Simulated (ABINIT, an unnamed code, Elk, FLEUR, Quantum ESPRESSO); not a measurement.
## How the band gap moves from PBE to LDA

Computed band gap (eV) at each level. Gaps hold for the cell as given (a database cell, not always the measured one). They are the smaller of the mesh's gap and, where one was run, the band path's. Brackets give the space group and the cell's volume in Å³ per atom. Among the elements in a form other than the usual one at room conditions: C. Not every cell is the stable form of its formula. Spin polarisation and spin-orbit coupling are off unless named.

- PBE: ABINIT (JTH PAW PBE v2.0) for PtS2, SnO2, GaP, GaN, SiC, HfO2, SiO2; FLEUR (all-electron) for CdS, C; Elk (all-electron APW+lo) for YN; Quantum ESPRESSO (GBRV 1.5 PBE) for MoTe2; the unnamed code (all-electron LAPW, scalar-relativistic) for ZrO2; cutoffs 544 to 707 eV for plane waves; k meshes of 125 to 1000 points
- LDA: ABINIT (JTH PAW LDA v2.0) for PtS2, SnO2, GaP, GaN, SiC, HfO2, SiO2; the unnamed code (all-electron LAPW, scalar-relativistic) for YN, ZrO2; FLEUR (all-electron) for CdS, C; Quantum ESPRESSO (GBRV 1.5 LDA) for MoTe2; cutoffs 544 to 680 eV for plane waves; k meshes of 125 to 1000 points

```csv
crystal,PBE,LDA
YN (Fm-3m; 14.50),0.18,0.09
"MoTe2 (P6_3/mmc, 6 atoms; 24.96)",0.68,0.65
"PtS2 (P-3m1, 3 atoms; 18.26)",0.97,0.87
"CdS (P6_3mc, 4 atoms; 25.12)",1.20,0.91
"SnO2 (P4_2/mnm, 6 atoms; 11.92)",1.28,1.13
GaP (F-43m; 20.24),1.60,1.45
GaN (F-43m; 11.44),1.71,1.73
"SiC (P6_3mc, 4 atoms; 10.34)",2.33,2.21
HfO2 (Fm-3m; 11.15),3.74,3.52
"ZrO2 (Pca2_1, 12 atoms; 11.28)",3.88,3.78
"C (P6_3/mmc, 8 atoms; 5.67)",4.42,4.37
"SiO2 (P4_2/mnm, 6 atoms; 8.04)",4.99,4.95
```

Task: How do the values move from PBE?

Result: LDA lies below PBE in 11 of 12 crystals, with a median shift of -0.10 eV (-0.29 eV for CdS to +0.02 eV for GaN); a straight line gives LDA ≈ 1.01 × PBE - 0.12 eV with a scatter of 0.08 eV. The figures use the values as printed. No column holds spin-orbit coupling, which bears on the band edges of MoTe2, PtS2, HfO2. LDA stands for any of its common fits to the electron gas. Columns can differ in programs, potentials, cutoffs and task within a row, which adds scatter of its own. Where several set-ups ran one level, the entry is one near their median; a run lay far from it for GaN.

Replacing PBE with LDA changes these gaps little, and mostly downwards. The shift does not grow with the gap: SiO2 and C, with the widest gaps, barely move, while CdS moves most. Both functionals are semilocal and lack the derivative discontinuity that separates the Kohn-Sham gap from the fundamental one, so both leave gaps such as those of CdS, GaN and SnO2 well below experiment. PBE's slightly larger values are therefore no cure for that error.

What remains is the gradient correction's unequal effect on the two band edges. The cation s character of the conduction-band minimum probably contributes in CdS, since s states sample the region near the nucleus, but it cannot order the whole set: HfO2, with a d-derived conduction band, shifts more than SnO2, whose band edge is s-like. Because each crystal keeps one cell, the comparison excludes the lattice contraction LDA usually gives on relaxation, which could offset or reverse the small differences in many of these compounds.

Timing: PBE band structure in Quantum ESPRESSO (6 atoms), 2.3 min on 2 MPI ranks. The hosts were shared with other jobs. The unnamed code was a development build. Quantum ESPRESSO was version 7.5.
